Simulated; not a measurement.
Runs of the program on ZrGa3. Symmetry: I4/mmm, No. 139, tetragonal system. The conventional cell has a = 3.971 Å, b = 3.971 Å, c = 8.729 Å, α = 90.00°, β = 90.00°, γ = 90.00°. Zr (site symmetry 4/mmm) has 12 Ga at 2.81 to 2.95 Å as nearest neighbours. Around Ga (site symmetry -4m2) lie 8 Ga at 2.81 to 2.95 Å and 4 Zr at 2.95 Å. Around Ga (site symmetry 4/mmm) lie 4 Zr at 2.81 Å and 8 Ga at 2.95 Å.

```tsv
level	cutoff (eV)	gap on the mesh (eV)	pressure (GPa)	relaxed volume (Å³/atom)
LDA	420	none	0.0	(a)
revPBE	420	none	0.0	17.93
r2SCAN	500	none	0.0	(b)
PBE	420	none	0.0	17.61
PBEsol	420	none	0.0	16.85
BLYP	420	none	0.0	18.74
RPBE	420	none	0.0	18.07
```

Alike in all rows: task relaxation of cell and atoms; potentials or basis built-in PAW; no spin polarisation; cell relaxed; k mesh 9 × 9 × 9; smearing fermi-dirac 0.05 eV.

Estimate the missing entries.

(a) 16.37; (b) 17.19.

Caveats: the plane-wave basis is chosen anew once the cell has moved, so the energies of steps on either side of that aren't comparable; the PAW data sets come from PBE, with cores solved anew for the run's functional, which leaves a small shift of forces and pressure (some runs).

A k mesh can miss the band edges, and the runs leave out spin-orbit coupling on Ga, Zr.

A gap of «none» marks a metal or a gap under the smearing width.

Wall-clock times with 4 atoms in the input: PBE cell relaxation, 25 s; PBEsol cell relaxation, 30 s; revPBE cell relaxation, 30 s; RPBE cell relaxation, 32 s; LDA cell relaxation, 32 s; BLYP cell relaxation, 50 s; r2SCAN cell relaxation, 64 s. They ran on 2 threads of Arm Neoverse V2. This isn't a like-for-like benchmark. The hosts were shared, so the times are rough. The program was a development build.
